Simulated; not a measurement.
The system is LaP.

```xyz
2
Lattice="0.0000 3.0125 3.0125 3.0125 0.0000 3.0125 3.0125 3.0125 0.0000" Properties=species:S:1:pos:R:3 pbc="T T T"
La    0.0000    0.0000    0.0000
P     3.0125    3.0125    3.0125
```

| Quantity | Value |
| --- | --- |
| Program | unnamed code |
| Task | single point |
| Functional | PBE |
| Potentials or basis | all-electron LAPW, scalar-relativistic |
| Cutoff | 152 eV (chosen from the basis error) |
| Basis error allowed | 0.001 eV/atom |
| k mesh | 8 × 8 × 8 |
| Occupations | fermi-dirac, width 0.05 eV |
| Spin | no spin polarisation |

On this cell: pressure 1.1 GPa; largest force zero by symmetry; band gap on the k mesh none (metal or under the smearing width).

The same run follows on a disturbed copy (atoms moved at random, drawn with an rms of 0.05 Å):

```
La P
1.0
     0.00000    3.01250    3.01250
     3.01250    0.00000    3.01250
     3.01250    3.01250    0.00000
La P
1 1
Direct
  0.01133 0.99369 0.99740
  0.48701 0.49990 0.50433
```

**Question.** What changes?

**Answer.** The energy (extrapolated to zero smearing) moves by +3.9 meV/atom; pressure 1.2 GPa; largest force 0.203 eV/Å; band gap on the k mesh 0.05 eV, indirect (least direct gap 0.24 eV).

Forces in eV/Å, atoms in the order of the input:
```
La   0.093 -0.125 -0.130
P   -0.093  0.125  0.130
```

Stress tensor (GPa, compression positive):
```
 1.08  0.05  0.06
 0.05  1.18 -0.07
 0.06 -0.07  1.20
```

Caveats: spin-orbit coupling is left out, which moves the levels of the heavy elements (some runs).

A k mesh can miss the band edges.

Time and hardware: of two timed runs behind this (PBE single point; inputs of 2 atoms), the shorter took 3.4 s of wall time and the longer 43 s, on 2 threads of Arm Neoverse V1. Launch command: `dft run input.yaml --threads 2 --pin off --max-ram 6144MiB --backend cpu --events-out ev --progress --plain --runs-dir out`. The hosts were shared, and the program was a development build.
